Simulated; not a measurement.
Runs of the program on MgTe. The structure is hexagonal, space group P6_3mc (No. 186). The conventional cell has a = 4.520 Å, b = 4.520 Å, c = 7.330 Å, α = 90.00°, β = 90.00°, γ = 120.00°. Te (site symmetry 3m) has 4 Mg at 2.74 to 2.82 Å as nearest neighbours. Around Mg (site symmetry 3m) lie 4 Te at 2.74 to 2.82 Å.

| task | level | spin | cell | k mesh | cutoff (eV) | points for each segment of the path | gap on the mesh (eV) | pressure (GPa) | relaxed volume (Å³/atom) | largest force (eV/Å) |
| --- | --- | --- | --- | --- | --- | --- | --- | --- | --- | --- |
| band structure | r2SCAN | off | as given | 7 × 7 × 4 | 500 | 14 | (a) | (d) | - | 0.24 |
| band structure | RPBE | off | as given | 7 × 7 × 4 | 420 | 14 | 2.75 | 3.7 | - | 0.24 |
| band structure | PBEsol | SOC, no magnetisation | as given | 5 × 5 × 3 | 420 | 14 | (b) | (c) | - | 0.22 |
| relaxation of cell and atoms | revPBE | off | relaxed | 7 × 7 × 4 | 420 | - | 2.40 | 0.0 | 35.41 | - |
| relaxation of cell and atoms | BLYP | off | relaxed | 7 × 7 × 4 | 420 | - | 2.28 | 0.0 | 35.74 | - |
| band structure | revPBE | off | as given | 7 × 7 × 4 | 420 | 14 | 2.71 | 3.4 | - | 0.24 |
| band structure | BLYP | off | as given | 7 × 7 × 4 | 420 | 14 | 2.65 | 3.7 | - | 0.24 |
| relaxation of cell and atoms | RPBE | off | relaxed | 7 × 7 × 4 | 420 | - | 2.41 | 0.0 | 35.67 | - |

Alike in all rows: potentials or basis built-in PAW; smearing fermi-dirac 0.05 eV.

Task: Estimate the missing entries.

Result: (a) 3.27; (b) 2.21; (c) 1.2; (d) 1.7.

Caveats: the PAW data sets come from PBE, with cores solved anew for the run's functional, which leaves a small shift of forces and pressure; spin-orbit coupling is left out, which moves the levels of the heavy elements (some runs); odd divisions of the mesh miss points on the zone boundary, where band edges often lie, so the gap on the mesh can be too wide (some runs); the plane-wave basis is chosen anew once the cell has moved, so the energies of steps on either side of that aren't comparable (some runs); the volume moved by +10 % from the deposited cell, more than functionals usually miss (some runs).

A k mesh can miss the band edges, and rows without SOC leave out spin-orbit coupling on Te.

Runs at the PBE level aren't shown here.

Timing: 8 timed runs behind this (inputs of 4 atoms) took 23 s to 2.8 min of wall time each (median 33 s), on one thread of Intel Xeon at 2.3 GHz. For example: RPBE band structure, 23 s; BLYP band structure, 24 s; revPBE cell relaxation, 33 s; RPBE cell relaxation, 34 s; r2SCAN band structure, 35 s; PBEsol band structure with spin-orbit coupling, 2.8 min. Launch command: `dft run input.yaml --threads 1 --pin off --max-ram 3584MiB --backend cpu --events-out ev --progress --plain --runs-dir out`. This isn't a like-for-like benchmark. The hosts were shared with other jobs. The program was a development build.
